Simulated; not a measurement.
input.yaml

```yaml
crystal:
  lattice:
    - [3.4713656346, 0.0, 0.0]
    - [0.0, 3.4713656346, 0.0]
    - [0.0, 0.0, 3.4713656346]
  atoms:
    - { symbol: Mg, position: [0.0, 0.0, 0.0] }
    - { symbol: Tl, position: [0.5, 0.5, 0.5] }
basis:
  ecutwfc: 420
kpoints:
  mp_grid: { grid: [12, 12, 12] }
hamiltonian:
  xc: pbesol
scf:
  occupations: { method: gaussian, width: 0.1 }
output:
  forces: true
  stress: true
  eigenvalues: true
```

Launched with
```bash
dft run input.yaml --threads 1 --pin off --max-ram 2560MiB --backend cpu --events-out ev --progress --plain --runs-dir out
```

These are results of an electronic-structure code, DFT PBEsol, scalar-relativistic, plane waves, PAW, not measurements.

From the run's log, abridged (final results; tables in files aren't shown):

```
SCF 1 converged in 6 iterations: F = -13207.791303 eV  dr2 = 7.64e-8
SCF converged after 6 iterations
Free energy (F): -13207.791303 eV
Harris-Foulkes:  -13207.791303 eV  (|F-HF|=7.26e-8)
Internal energy: -13207.787099 eV  (E = F + TS)
E sigma→0 (E₀):  -13207.789201 eV
Entropy (-TS):   -0.004203 eV (-2.102 meV/atom)
Fermi energy:    11.123888 eV
--- Per-component energies (eV) ---
  E_band       = -296.324332
  E_kinetic    = 412.537020
  E_local      = -2282.346147  (includes V_loc(G=0)·N_el)
  E_nonlocal   = 414.765931
  E_hartree    = 820.951281
  E_xc         = -259.186680
  E_vxc        = -181.865609  (∫ρ·V_xc dr)
  E_paw        = -10299.165521  (= ΣΔE_a)
  E_vpaw       = -301.327715  (= ΣTr[D̂ρ^β])
  E_aug_tail   = 0.000030  (compensation charges beyond the density's cutoff)
  E_ewald      = -2015.440141
  E_core_change = 0.097127  (= ΣΔE_core)
  E_smearing   = -0.004203  (= −TS)
--- Forces (eV/Å), atoms counted from 1 ---
  atom   1  Mg     0.00000000     0.00000000     0.00000000
  atom   2  Tl     0.00000000     0.00000000     0.00000000
--- Stress (GPa, compression-positive) ---
        6.821245       0.000000       0.000000
        0.000000       6.821245       0.000000
        0.000000       0.000000       6.821245
  P = ⅓ Tr σ = 6.8212 GPa (68.212 kbar)
--- Band table (eV; the first three rows and the last of 84) ---
  k-point 0: bands = ["-65.1300", "-32.0708", "-32.0708", "-32.0708", "-1.0622", "-1.0622", "-0.5420", "-0.5420", "-0.5420", "0.5287", "13.6399", "13.6399", "13.6399", "15.7379", "16.5785", "16.5785"]
  k-point 1: bands = ["-65.1300", "-32.0712", "-32.0707", "-32.0707", "-1.0586", "-1.0352", "-0.5550", "-0.5550", "-0.5406", "0.6208", "12.4998", "13.7446", "13.7446", "16.0603", "16.6045", "17.5860"]
  k-point 2: bands = ["-65.1299", "-32.0725", "-32.0707", "-32.0707", "-1.0487", "-0.9659", "-0.5903", "-0.5903", "-0.5367", "0.9022", "10.7439", "14.0512", "14.0512", "16.3146", "16.6805", "19.6558"]
  k-point 83: bands = ["-65.1292", "-32.0763", "-32.0763", "-32.0763", "-0.9950", "-0.9950", "-0.9950", "-0.2620", "-0.2620", "7.7810", "10.5030", "10.5030", "10.5030", "13.3449", "13.3449", "13.3449"]
```

The run converged.

The run took 2.6 s on 1 thread of Arm Neoverse V1, with other jobs on the host, peak memory 0.32 GiB.

Spin–orbit coupling is left out, which can shift energies with elements as heavy as these.